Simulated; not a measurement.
# AsH3 on SiC (111), part 2 of 4

The task, for SiC: adsorb AsH3 from several starts and take the binding apart.

DFT PBE+D3(BJ), scalar-relativistic, plane waves, PAW. The steps go on from the part before.

**3. AsH3, tilted, over a bridge (C-Si) site**

The COD entry's cell or inner coordinates are ideal or old and differ from later refinements, so a difference from it is no clean test against experiment.

File input.yaml:

```yaml
crystal:
  lattice:
    - [6.1499993378, 0.0, 0.0]
    - [-3.0749996689, 5.3260556598, 0.0]
    - [0.0, 0.0, 25.746235111]
  atoms:
    - { symbol: C, position: [0.5, 0.0, 0.3107250426] }
    - { symbol: C, position: [0.5, 0.5, 0.3107250426] }
    - { symbol: C, position: [0.0, 0.0, 0.3107250426] }
    - { symbol: C, position: [0.0, 0.5, 0.3107250426] }
    - { symbol: Si, position: [0.1666666667, 0.8333333333, 0.3351045946] }
    - { symbol: Si, position: [0.1666666667, 0.3333333333, 0.3351045946] }
    - { symbol: Si, position: [0.6666666667, 0.8333333333, 0.3351045946] }
    - { symbol: Si, position: [0.6666666667, 0.3333333333, 0.3351045946] }
    - { symbol: C, position: [0.6666666667, 0.8333333333, 0.4082432507] }
    - { symbol: C, position: [0.6666666667, 0.3333333333, 0.4082432507] }
    - { symbol: C, position: [0.1666666667, 0.8333333333, 0.4082432507] }
    - { symbol: C, position: [0.1666666667, 0.3333333333, 0.4082432507] }
    - { symbol: Si, position: [0.3333333333, 0.6666666667, 0.4308521998] }
    - { symbol: Si, position: [0.3333333333, 0.1666666667, 0.4308521998] }
    - { symbol: Si, position: [0.8333333333, 0.6666666667, 0.4308521998] }
    - { symbol: Si, position: [0.8333333333, 0.1666666667, 0.4308521998] }
    - { symbol: C, position: [0.8333333333, 0.6666666667, 0.5072664836] }
    - { symbol: C, position: [0.8333333333, 0.1666666667, 0.5072664836] }
    - { symbol: C, position: [0.3333333333, 0.6666666667, 0.5072664836] }
    - { symbol: C, position: [0.3333333333, 0.1666666667, 0.5072664836] }
    - { symbol: Si, position: [0.5, 0.5, 0.5273809625] }
    - { symbol: Si, position: [0.5, 0.0, 0.5273809625] }
    - { symbol: Si, position: [0.0, 0.5, 0.5273809625] }
    - { symbol: Si, position: [0.0, 0.0, 0.5273809625] }
    - { symbol: As, position: [1.1825192862, 0.9601225299, 0.6342897975] }
    - { symbol: H, position: [1.1999049082, 0.7161799457, 0.6284287464] }
    - { symbol: H, position: [1.0677944399, 0.8835566198, 0.6900105657] }
    - { symbol: H, position: [0.9166666667, 0.8333333333, 0.6085578799] }
basis:
  ecutwfc: 420
kpoints:
  mp_grid: { grid: [3, 3, 1] }
hamiltonian:
  xc: pbe
  dispersion: d3bj
scf:
  occupations: { method: gaussian, width: 0.05 }
output:
  forces: true
  eigenvalues: true
  write_density: true
  write_potential: true
  elf: true
  volumetric_format: npy
relax:
  adjacent_minimum: "off"
  f_tol: 0.04
  max_steps: 100
  constraints: [{ sites: [0, 1, 2, 3, 4, 5, 6, 7, 8, 9, 10, 11] }]
efield:
  axis: 3
  dipole_correction: true
  ramp_width: 0.04
```

Run with:

```bash
$ dft run input.yaml --threads 2 --pin off --max-ram 5120MiB --backend cpu --events-out ev --progress --plain --runs-dir out
```

The log of the run:

```text
Warning: RAYON_NUM_THREADS=2 ignored (pool sized by the plan → 2); use --threads N
Engine: dft, aarch64-unknown-linux-gnu
Pseudopotentials: kind: paw
Pseudopotential: C, paw, valence charge 4, recommended cutoff 420 eV (normal), C.paw
Pseudopotential: Si, paw, valence charge 4, recommended cutoff 420 eV (normal), Si.paw
Pseudopotential: As, paw, valence charge 15, recommended cutoff 420 eV (normal), As.paw
Pseudopotential: H, paw, valence charge 1, recommended cutoff 420 eV (normal), H.paw
Functional definition: PBE
  parameter kappa = 0.804
  parameter beta = 0.06672455060314922
  exchange = pbe_x(kappa = kappa, mu = beta*pi^2/3)
  correlation = pbe_c(beta = beta)
Crystal: 28 atoms, lattice volume = 843.324 Å³
Basis set: ecut = 420 eV, 16485 PW (Γ), exchange–correlation on 90×90×360 points (8 copies of the dense FFT grid, shifted against one another)
Bands: 85, of which v1, the nominal top of the filled ones, is band 57 counted from 1 (56 counted from 0)
Symmetry: 1 space group operations
Space group: P1 (ITA 1), of the structure as read, at distance tolerance 9.4e-5 Å
k-points: 5 of 9 (time reversal used)
Non-local potential: C, projectors of the file, l = 0: 2, l = 1: 2, l = 2: 1
Non-local potential: Si, projectors of the file, l = 0: 2, l = 1: 2, l = 2: 2
Non-local potential: As, projectors of the file, l = 0: 2, l = 1: 2, l = 2: 3, l = 3: 1
Non-local potential: H, projectors of the file, l = 0: 2, l = 1: 1
PAW form: soft (Blöchl's): semilocal exchange-correlation on the pseudo side does not see the compensation charge
PAW one-centre angular grid: C, 110 points (default); XC on 64 Gauss nodes
PAW one-centre angular grid: Si, 110 points (default); XC on 64 Gauss nodes
PAW one-centre angular grid: As, 590 points (default); XC on 64 Gauss nodes
PAW one-centre angular grid: H, 110 points (default); XC on 64 Gauss nodes
Initial density: superposition of atomic densities (neutral atoms: chi_scale 0, normalization atom), corrected by the library's trained network
Initial wavefunctions: pseudopotential atomic-orbital guess
Functional: x = pbe(κ = 0.804, μ = 0.2195149727645171), c = pbe(β = 0.06672455060314922)
SCF iter   1: F=—  HF=-15539.406796 eV  |F-HF|=—  |Δ(HF+E_count)|=         —  Δρ=4.33e-3  dr2=1.27e0  ethr=1.77e-3  p=0.553 e·Å  D=1.19e-1 V/Å  ΔV_dip=-3.05 eV  dr2_dipole=9.04e-2  V_vac-E_F(+/−)=4.33/7.38 eV  ⟨swp⟩=7.8  Hψ=2358  notcnv=0  defer=69
efield: sawtooth ramp at fractional position 0.9804 (placed from the atoms, in the widest stretch of the axis that holds none; the zero of the levels goes with the place), width 0.0400; the density the first Hamiltonian is built on has a dipole p = 0.553 e·Å; the dipole correction subtracts the counter field D = 1.19e-1 V/Å, which shifts the + side's vacuum level by -3.05 eV against the − side's; the planar-averaged density in the ramp window peaks in size at 4.2e-5 e/Å³
preconditioner: auto → LDOS  [insulator: Δε(μ)=0.116 eV  Ē_g=10.664 eV  σ=0.050 eV  W_gap=0.79  n_scr=94 (ndim 8)  ℏωp=13.0 eV  f_vac=0.575  D(μ)=10.67/eV (n_scr^D=54)  ε∞_Penn≈2.5  β→1.0]
SCF iter   2: F=—  HF=-15539.450947 eV  |F-HF|=—  |Δ(HF+E_count)|=   4.42e-2  Δρ=7.29e-3  dr2=6.10e0  ethr=1.11e-3  p=0.704 e·Å  D=1.51e-1 V/Å  ΔV_dip=-3.89 eV  dr2_dipole=1.54e0  V_vac-E_F(+/−)=2.98/6.87 eV  ⟨swp⟩=3.2  Hψ=708  notcnv=0  defer=103  recentre
SCF iter   3: F=—  HF=-15539.283723 eV  |F-HF|=—  |Δ(HF+E_count)|=   1.67e-1  Δρ=3.53e-3  dr2=1.59e0  ethr=1.11e-3  p=0.622 e·Å  D=1.33e-1 V/Å  ΔV_dip=-3.43 eV  dr2_dipole=6.24e-1  V_vac-E_F(+/−)=3.61/7.04 eV  ⟨swp⟩=2.8  Hψ=519  notcnv=0  defer=104
SCF iter   4: F=—  HF=-15539.257159 eV  |F-HF|=—  |Δ(HF+E_count)|=   2.66e-2  Δρ=7.25e-4  dr2=3.04e-2  ethr=1.11e-3  p=0.599 e·Å  D=1.29e-1 V/Å  ΔV_dip=-3.31 eV  dr2_dipole=7.11e-3  V_vac-E_F(+/−)=3.60/6.91 eV  ⟨swp⟩=1.4  Hψ=460  notcnv=0  defer=102
SCF iter   5: F=—  HF=-15539.255376 eV  |F-HF|=—  |Δ(HF+E_count)|=   1.78e-3  Δρ=4.97e-4  dr2=1.88e-2  ethr=2.67e-5  p=0.592 e·Å  D=1.27e-1 V/Å  ΔV_dip=-3.27 eV  dr2_dipole=7.98e-3  V_vac-E_F(+/−)=3.55/6.82 eV  ⟨swp⟩=2.2  Hψ=583  notcnv=0  defer=105
SCF iter   6: F=—  HF=-15539.254841 eV  |F-HF|=—  |Δ(HF+E_count)|=   5.36e-4  Δρ=2.67e-4  dr2=2.80e-3  ethr=1.65e-5  p=0.580 e·Å  D=1.25e-1 V/Å  ΔV_dip=-3.21 eV  dr2_dipole=8.70e-4  V_vac-E_F(+/−)=3.55/6.76 eV  ⟨swp⟩=1.2  Hψ=337  notcnv=0  defer=105
SCF iter   7: F=—  HF=-15539.254766 eV  |F-HF|=—  |Δ(HF+E_count)|=   7.50e-5  Δρ=1.62e-4  dr2=1.00e-3  ethr=2.46e-6  p=0.574 e·Å  D=1.23e-1 V/Å  ΔV_dip=-3.17 eV  dr2_dipole=3.41e-4  V_vac-E_F(+/−)=3.56/6.73 eV  ⟨swp⟩=2.0  Hψ=382  notcnv=0  defer=105
SCF iter   8: F=—  HF=-15539.254794 eV  |F-HF|=—  |Δ(HF+E_count)|=   2.82e-5  Δρ=8.73e-5  dr2=3.41e-4  ethr=8.77e-7  p=0.573 e·Å  D=1.23e-1 V/Å  ΔV_dip=-3.16 eV  dr2_dipole=1.06e-4  V_vac-E_F(+/−)=3.56/6.73 eV  ⟨swp⟩=1.4  Hψ=320  notcnv=0  defer=105
SCF iter   9: F=-15539.254792 eV  HF=-15539.254811 eV  |F-HF|=1.90e-5  |Δ(HF+E_count)|=   1.70e-5  Δρ=4.02e-5  dr2=3.36e-5  ethr=3.51e-8  p=0.572 e·Å  D=1.23e-1 V/Å  ΔV_dip=-3.16 eV  dr2_dipole=4.51e-6  V_vac-E_F(+/−)=3.56/6.72 eV  ⟨swp⟩=39.4  Hψ=6121  notcnv=0
SCF 1 converged in 9 iterations: F = -15539.254792 eV  dr2 = 3.36e-5
relax step   1: F+E_penalty+E_count = -15539.25479171 eV  Δ(F+E_penalty+E_count) = +0.000e0 eV  max|allowed force component| = 9.711e-1 eV/Å  Δτ_max = 0.0000 Å  (9 SCF iters, dr2 threshold 4.00e-5 eV, accepted)
[... from here on, the SCF cycles and remarks between the steps are left out, and one step in 5 is shown ...]
relax step   2: F+E_penalty+E_count = -15539.36111964 eV  Δ(F+E_penalty+E_count) = -1.063e-1 eV  max|allowed force component| = 5.131e-1 eV/Å  Δτ_max = 0.1930 Å  (7 SCF iters, dr2 threshold 5.89e-5 eV, accepted)
relax step   5: F+E_penalty+E_count = -15539.57414514 eV  Δ(F+E_penalty+E_count) = -6.131e-2 eV  max|allowed force component| = 3.029e-1 eV/Å  Δτ_max = 0.1950 Å  (8 SCF iters, dr2 threshold 3.09e-5 eV, accepted)
relax step  10: F+E_penalty+E_count = -15540.47228245 eV  Δ(F+E_penalty+E_count) = -3.138e-1 eV  max|allowed force component| = 1.032e0 eV/Å  Δτ_max = 0.1971 Å  (9 SCF iters, dr2 threshold 1.00e-4 eV, accepted)
relax step  15: F+E_penalty+E_count = -15541.59290714 eV  Δ(F+E_penalty+E_count) = -1.352e-1 eV  max|allowed force component| = 6.608e-1 eV/Å  Δτ_max = 0.1965 Å  (7 SCF iters, dr2 threshold 1.00e-4 eV, accepted)
relax step  20: F+E_penalty+E_count = -15542.15811175 eV  Δ(F+E_penalty+E_count) = -7.462e-2 eV  max|allowed force component| = 1.917e-1 eV/Å  Δτ_max = 0.1912 Å  (7 SCF iters, dr2 threshold 5.75e-5 eV, accepted)
relax step  25: F+E_penalty+E_count = -15542.36133321 eV  Δ(F+E_penalty+E_count) = -2.073e-2 eV  max|allowed force component| = 2.736e-1 eV/Å  Δτ_max = 0.1982 Å  (8 SCF iters, dr2 threshold 3.07e-6 eV, accepted)
relax step  30: F+E_penalty+E_count = -15542.43258993 eV  Δ(F+E_penalty+E_count) = -1.213e-2 eV  max|allowed force component| = 1.530e-1 eV/Å  Δτ_max = 0.1962 Å  (10 SCF iters, dr2 threshold 4.90e-6 eV, accepted)
relax step  35: F+E_penalty+E_count = -15542.58132946 eV  Δ(F+E_penalty+E_count) = -6.203e-2 eV  max|allowed force component| = 3.970e-1 eV/Å  Δτ_max = 0.1946 Å  (8 SCF iters, dr2 threshold 1.00e-4 eV, accepted)
relax step  40: F+E_penalty+E_count = -15542.85467038 eV  Δ(F+E_penalty+E_count) = -1.986e-2 eV  max|allowed force component| = 1.854e-1 eV/Å  Δτ_max = 0.0742 Å  (8 SCF iters, dr2 threshold 6.98e-5 eV, accepted)
relax step  45: F+E_penalty+E_count = -15542.89518598 eV  Δ(F+E_penalty+E_count) = -3.890e-3 eV  max|allowed force component| = 1.443e-1 eV/Å  Δτ_max = 0.0802 Å  (4 SCF iters, dr2 threshold 1.00e-4 eV, accepted)
relax step  50: F+E_penalty+E_count = -15542.94459525 eV  Δ(F+E_penalty+E_count) = -1.705e-2 eV  max|allowed force component| = 3.410e-1 eV/Å  Δτ_max = 0.1987 Å  (9 SCF iters, dr2 threshold 7.94e-5 eV, accepted)
relax step  55: F+E_penalty+E_count = -15543.15474717 eV  Δ(F+E_penalty+E_count) = -6.287e-2 eV  max|allowed force component| = 3.261e-1 eV/Å  Δτ_max = 0.1917 Å  (9 SCF iters, dr2 threshold 9.42e-5 eV, accepted)
relax step  60: F+E_penalty+E_count = -15543.57207760 eV  Δ(F+E_penalty+E_count) = -8.280e-2 eV  max|allowed force component| = 3.653e-1 eV/Å  Δτ_max = 0.1913 Å  (9 SCF iters, dr2 threshold 7.68e-5 eV, accepted)
relax step  65: F+E_penalty+E_count = -15543.70611847 eV  Δ(F+E_penalty+E_count) = -4.035e-4 eV  max|allowed force component| = 5.079e-2 eV/Å  Δτ_max = 0.0076 Å  (11 SCF iters, accepted)
relax step  68: F+E_penalty+E_count = -15543.70773324 eV  Δ(F+E_penalty+E_count) = -1.682e-6 eV  max|allowed force component| = 2.382e-2 eV/Å  Δτ_max = 0.0000 Å  (7 SCF iters, accepted)
WARN: The output density's exchange-correlation potential varies sharply where the density is thin. Do not read a vacuum level from v_tot or v_xc, or from such a field of the output density. On a cell that repeats whose density bears no net charge and no dipole along the vacuum's axis use v_es (v_loc + v_h of the components); under efield.dipole_correction with no amplitude use v_es + v_field, which holds any external_charges[].barrier, or the levels of the report's work_function block, which leave it out; under a non-zero efield.amplitude the vacuum is tilted and has no level; on a cell that repeats and bears such a dipole with no correction it is tilted too, and efield.dipole_correction with no amplitude gives each side of its ramp a level where efield: is served; in a cell that repeats whose density bears a net charge (total_charge, or a fill off its count) it is curved and has none; of a slab under crystal.periodic whose density bears no net charge use v_es, which has a level on each side, short of where the two are joined; of another it falls or rises all the way out and has none; of a slab beside external_charges read slab_vacuum_level instead, which it has where they leave it neutral. The grid or the basis barely resolves most such structure, and the values can differ between equally converged runs; as a rule a tighter scf.convergence.dr2_threshold does not remove it. Where the density itself ripples (under the LDA too) a higher basis.ecutwfc lessens it. The files hold the spikes' plane waves up to the density's cutoff. Files: v_tot_of_output_density and the like, and their columns of v_z.tsv (output.write_potential); v_xc_of_output_density and the like, and their columns of v_comp_z.tsv (output.write_potential_components). Measured: with its Gaussian average of σ = 0.25 Å subtracted twice, the exchange-correlation potential is over 0.1 eV at 466 of the grid points where the equally averaged density (valence and model cores) is under 1e-3 e/Å³, and 0.409 eV at the most among them, at an averaged density of 9.1e-4 e/Å³. The input density's (outcome.potential() and, of a run that writes arrays, v_tot and v_xc) is over 0.1 eV, so measured, at 474 points of its own thin density, 0.409 eV at the most. See output.write_potential in the manual, Limitations
SCF converged after 7 iterations
Free energy (F): -15543.707733 eV
Harris-Foulkes:  -15543.707733 eV  (|F-HF|=9.42e-8)
Internal energy: -15543.649960 eV  (E = F + TS)
E sigma→0 (E₀):  -15543.678847 eV
Entropy (-TS):   -0.057773 eV (-2.063 meV/atom)
Fermi energy:    -0.601277 eV
Dipole field:    D = 0.054127 V/Å  (p = 0.252257 e·Å, saw-weighted, corrected)
Work function:   Φ+ = 5.0816 eV   Φ− = 6.4751 eV
Levels:          The Fermi level and band energies are counted from a zero that moves with the ramp; work functions are not
--- Per-component energies (eV) ---
  E_band       = -1037.316767
  E_kinetic    = 1746.331684
  E_local      = -67989.668663  (includes V_loc(G=0)·N_el)
  E_nonlocal   = -40.308935
  E_hartree    = 33262.827218
  E_xc         = -1360.256017
  E_vxc        = -1409.919609  (∫ρ·V_xc dr)
  E_paw        = -9179.450783  (= ΣΔE_a)
  E_vpaw       = 122.619705  (= ΣTr[D̂ρ^β])
  E_aug_tail   = -0.003523  (compensation charges beyond the density's cutoff)
  E_efield     = 0.006827  (sawtooth field / dipole correction)
  E_vefield    = 7.964190  (∫n·V_field dr)
  E_ewald      = 28022.998332
  E_disp       = -6.126100  (pairwise vdW)
  E_smearing   = -0.057773  (= −TS)
  E_closure    = 0.000000  (closes the sum)
  Σ components = -15543.707733   (vs F -15543.707733, Δ=0.00e0)
--- Forces (eV/Å), atoms counted from 1 ---
  atom   1  C     -0.02232837    -0.03333954     2.12438922
  atom   2  C      0.00004650    -0.02163360     2.13733420
  atom   3  C      0.02234924    -0.03340066     2.12428386
  atom   4  C     -0.00000846     0.09304502     2.09464319
  atom   5  Si    -0.00004122    -0.00922647    -2.66512582
  atom   6  Si    -0.02826426    -0.00587205    -2.74446294
  atom   7  Si     0.00004722    -0.00835981    -2.58819172
  atom   8  Si     0.02829995    -0.00584782    -2.74459948
  atom   9  C      0.00018235    -0.05356998     0.71813716
  atom  10  C      0.55607484     0.00625009     0.59444356
  atom  11  C      0.00003539     0.06609181     0.35864986
  atom  12  C     -0.55549521     0.00628353     0.59398626
  atom  13  Si    -0.00053030     0.00011207    -0.00019678
  atom  14  Si     0.00000432    -0.00153296     0.00270812
  atom  15  Si     0.00082939     0.00031440    -0.00026132
  atom  16  Si     0.00012775    -0.00115674    -0.00177625
  atom  17  C     -0.00034325    -0.00356528    -0.00188725
  atom  18  C     -0.00018702     0.00444988    -0.00201824
  atom  19  C      0.00033664    -0.00344730    -0.00173910
  atom  20  C      0.00011370    -0.00383717    -0.00376658
  atom  21  Si     0.00002098    -0.00053263     0.01138251
  atom  22  Si    -0.01549728     0.00068788     0.00216382
  atom  23  Si    -0.00006659    -0.00041255    -0.02382122
  atom  24  Si     0.01523187     0.00033447     0.00208432
  atom  25  As    -0.00037305     0.00753796    -0.00685132
  atom  26  H     -0.00006734     0.00275273     0.01937504
  atom  27  H     -0.00047308    -0.00559772     0.00259070
  atom  28  H     -0.00002326     0.00347544    -0.00166037
  max |Σ_I F_I| component: 1.87e-4 eV/Å
--- Band table (eV; the first three rows and the last of 5) ---
[... 4 lines left out ...]
--- Relaxed structure (68 steps of the walk, 68 accepted, 0 SCFs on fresh bases) ---
  F+E_penalty+E_count = -15543.70773324 eV   max|allowed force component| = 2.382e-2 eV/Å
  atoms:
    - { symbol: C, position: [0.49999999999999994, 0.0, 0.3107250426] }
    - { symbol: C, position: [0.49999999999999994, 0.49999999999999994, 0.3107250426] }
    - { symbol: C, position: [0.0, 0.0, 0.3107250426] }
    - { symbol: C, position: [0.0, 0.49999999999999994, 0.3107250426] }
    - { symbol: Si, position: [0.16666666669999997, 0.8333333332999999, 0.3351045946000001] }
    - { symbol: Si, position: [0.1666666667, 0.3333333333, 0.3351045946000001] }
    - { symbol: Si, position: [0.6666666667, 0.8333333332999999, 0.3351045946000001] }
    - { symbol: Si, position: [0.6666666667, 0.3333333333, 0.3351045946000001] }
    - { symbol: C, position: [0.6666666667, 0.8333333332999999, 0.40824325070000006] }
    - { symbol: C, position: [0.6666666667, 0.3333333333, 0.40824325070000006] }
    - { symbol: C, position: [0.16666666669999997, 0.8333333332999999, 0.40824325070000006] }
    - { symbol: C, position: [0.1666666667, 0.3333333333, 0.40824325070000006] }
    - { symbol: Si, position: [0.33276521158482564, 0.6675076514658835, 0.4324007927948584] }
    - { symbol: Si, position: [0.33440029290567214, 0.16879863473003187, 0.43047012228049814] }
    - { symbol: Si, position: [0.8347437150344925, 0.6675068107596295, 0.43240180787716287] }
    - { symbol: Si, position: [0.8315221997441922, 0.1630342583070834, 0.43397269350039797] }
    - { symbol: C, position: [0.8387902982350395, 0.6668201031324462, 0.5059444023839069] }
    - { symbol: C, position: [0.8266034674581044, 0.15314513240808686, 0.5105296064932383] }
    - { symbol: C, position: [0.32806309071637635, 0.6668213071575237, 0.5059421221418544] }
    - { symbol: C, position: [0.340505418047227, 0.18096725109858786, 0.5019970882294832] }
    - { symbol: Si, position: [0.5050226725675218, 0.5100173769057699, 0.5282885949828684] }
    - { symbol: Si, position: [0.48058072122951206, -0.0016981390011301918, 0.5311878384915794] }
    - { symbol: Si, position: [-0.004235008150664715, 0.49149159807590803, 0.5308841662978713] }
    - { symbol: Si, position: [0.017784022399550795, -0.0017043539944616784, 0.531190941272612] }
    - { symbol: As, position: [1.2657736496638308, 1.0313210656672942, 0.610922048087239] }
    - { symbol: H, position: [0.9893667008715749, 0.4787074969887461, 0.5885511012262562] }
    - { symbol: H, position: [1.1315580381433814, 0.7626288877292162, 0.6319640109639527] }
    - { symbol: H, position: [0.5103948232437899, 0.5207916609961235, 0.5863571440275872] }
```

Wall time 39 min (2 threads of Arm Neoverse V1, shared host); peak memory 1.3 GiB.

The steps of the relaxation:

| step | energy from step 1 (eV/cell) | largest force component (eV/Å) |
| --- | --- | --- |
| 1 | 0.0000 | 0.9711 |
| 2 | -0.1063 | 0.5131 |
| 3 | -0.1813 | 0.3701 |
| 4 | -0.2580 | 0.2550 |
| 5 | -0.3194 | 0.3029 |
| 6 | -0.4223 | 0.4072 |
| 7 | -0.5554 | 0.4032 |
| 8 | -0.6962 | 0.6361 |
| 9 | -0.9036 | 0.9075 |
| 10 | -1.2175 | 1.0316 |
| 11 | -1.5503 | 0.8107 |
| 12 | -1.7989 | 1.1832 |
| 13 | -2.0571 | 0.5483 |
| 14 | -2.2030 | 0.9796 |
| 15 | -2.3381 | 0.6608 |
| 16 | -2.5000 | 0.3857 |
| 17 | -2.6269 | 0.3644 |
| 18 | -2.7393 | 0.2959 |
| 19 | -2.8287 | 0.2954 |
| 20 | -2.9033 | 0.1917 |
| 21 | -2.9653 | 0.1672 |
| 22 | -3.0154 | 0.1222 |
| 23 | -3.0554 | 0.1369 |
| 24 | -3.0858 | 0.0871 |
| 25 | -3.1065 | 0.2736 |
| 26 | -3.1265 | 0.1575 |
| 27 | -3.1404 | 0.2145 |
| 28 | -3.1531 | 0.0992 |
| 29 | -3.1657 | 0.1514 |
| 30 | -3.1778 | 0.1530 |
| 31 | -3.1946 | 0.1323 |
| 32 | -3.2172 | 0.1266 |
| 33 | -3.2476 | 0.1652 |
| 34 | -3.2645 | 0.3247 |
| 35 | -3.3265 | 0.3970 |
| 36 | -3.4254 | 0.6158 |
| 37 | -3.5120 | 0.4874 |
| 38 | -3.5795 | 0.2959 |
| 39 | -3.5800 | 0.4352 |
| 40 | -3.5999 | 0.1854 |
| 41 | -3.6085 | 0.1180 |
| 42 | -3.6172 | 0.2045 |
| 43 | -3.6313 | 0.1770 |
| 44 | -3.6365 | 0.3906 |
| 45 | -3.6404 | 0.1443 |
| 46 | -3.6415 | 0.2112 |
| 47 | -3.6479 | 0.1283 |
| 48 | -3.6615 | 0.1518 |
| 49 | -3.6727 | 0.2817 |
| 50 | -3.6898 | 0.3410 |
| 51 | -3.7155 | 0.3100 |
| 52 | -3.7465 | 0.3294 |
| 53 | -3.7865 | 0.3277 |
| 54 | -3.8371 | 0.3171 |
| 55 | -3.9000 | 0.3261 |
| 56 | -3.9752 | 0.3502 |
| 57 | -4.0591 | 0.3483 |
| 58 | -4.1472 | 0.3300 |
| 59 | -4.2345 | 0.3023 |
| 60 | -4.3173 | 0.3653 |
| 61 | -4.3640 | 0.2429 |
| 62 | -4.4117 | 0.1639 |
| 63 | -4.4347 | 0.2615 |
| 64 | -4.4509 | 0.0582 |
| 65 | -4.4513 | 0.0508 |
| 66 | -4.4527 | 0.0655 |
| 67 | -4.4529 | 0.0238 |
| 68 | -4.4529 | 0.0238 |

Step 1 is the start.

From the log: work function 5.08 eV (top face), 6.48 eV (bottom face); dipole along +c 0.252 e·Å per cell.

Density in a lattice plane of the grid's cell (edges 6.15 and 25.75 Å, at 0.500 of the third edge), which holds C and Si and H.

Values in e/Å³, 12 rows by 6 columns:
```
0.00 0.00 0.00 0.00 0.00 0.00
0.00 0.00 0.00 0.00 0.00 0.00
0.00 0.00 0.00 0.00 0.00 0.00
0.00 0.00 0.00 0.00 0.00 0.00
1.55 0.09 0.09 1.48 0.09 0.09
0.26 0.44 0.43 0.28 0.42 0.45
0.09 0.54 0.53 0.09 0.54 0.53
0.98 0.45 0.46 0.99 0.46 0.46
0.03 0.01 0.01 0.03 0.01 0.01
0.00 0.00 0.00 0.00 0.00 0.00
0.00 0.00 0.00 0.00 0.00 0.00
0.00 0.00 0.00 0.00 0.00 0.00
```
Columns run along the first of these edges and rows up along the second, over one cell in 6 and 12 even steps from the bottom left corner. Atoms in the plane (fractional): C at (0.50, 0.31), C at (1.00, 0.31), Si at (0.51, 0.53), Si at (1.00, 0.53), H at (0.99, 0.59), H at (0.51, 0.59).

ELF in the same plane.

Ten even steps from ' ' (0.00) to '@' (1.00):
```
            
            
            
            
            
            
            
@@====@@====
**----##----
::##**::**##
  ----  ----
  ****  ****
--==========
::##**::****
==  ..==..  
            
            
            
            
            
```
Columns run along the first of these edges and rows up along the second, over one cell in 6 and 20 even steps from the bottom left corner. Atoms in the plane (fractional): C at (0.50, 0.31), C at (1.00, 0.31), Si at (0.51, 0.53), Si at (1.00, 0.53), H at (0.99, 0.59), H at (0.51, 0.59).

Both are smooth fields of the valence electrons: close to the nuclei they are not physical.

The highest ELF values outside the cores: 1.00 at H; 0.93 on the Si–As line, 0.9 Å from Si; 0.93 on the C–Si line, 0.8 Å from C.

[end of part 2 of 4]
